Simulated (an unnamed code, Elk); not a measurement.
**Bi2Se3: the functional in 2 programs**

```
Bi Se
1.0
     2.07150    1.19598    9.54533
    -2.07150    1.19598    9.54533
     0.00000   -2.39196    9.54533
Bi Se
2 3
Direct
  0.59920 0.59920 0.59920
  0.40080 0.40080 0.40080
  0.78830 0.78830 0.78830
  0.21170 0.21170 0.21170
  0.00000 0.00000 0.00000
```

Kept alike: task band structure; k mesh 8 × 8 × 8; occupations fermi-dirac, width 0.05 eV; no spin polarisation. The mesh is that of the run's cell of 5 atoms. No spin-orbit coupling.

- A: Elk, all-electron APW+lo
- B: unnamed code, all-electron LAPW, scalar-relativistic

| functional | A: band gap on the mesh (eV) | B: band gap on the mesh (eV) |
| --- | --- | --- |
| LDA | 0.094 | 0.095 |
| PBE | 0.214 | 0.216 |
| PBEsol | 0.136 | 0.138 |

A gap on the mesh can miss an edge between its points.

**Question.** How large is the effect of the functional, and do the programs agree on it?

**Answer.** From LDA to PBE the band gap on the mesh moves by +0.120 in A, +0.121 in B (eV). Row by row the programs differ by 0.001 to 0.002, and over this span the shifts, as printed, agree within about 1 %. Shifts from LDA: PBE +0.120, +0.121; PBEsol +0.042, +0.043; the programs' shifts differ by up to 0.001.

Timing (inputs of 5 atoms), wall time on Arm Neoverse V1: PBE band structure in the unnamed code, 47 s on 4 threads. The hosts were shared, and the unnamed code was a development build.
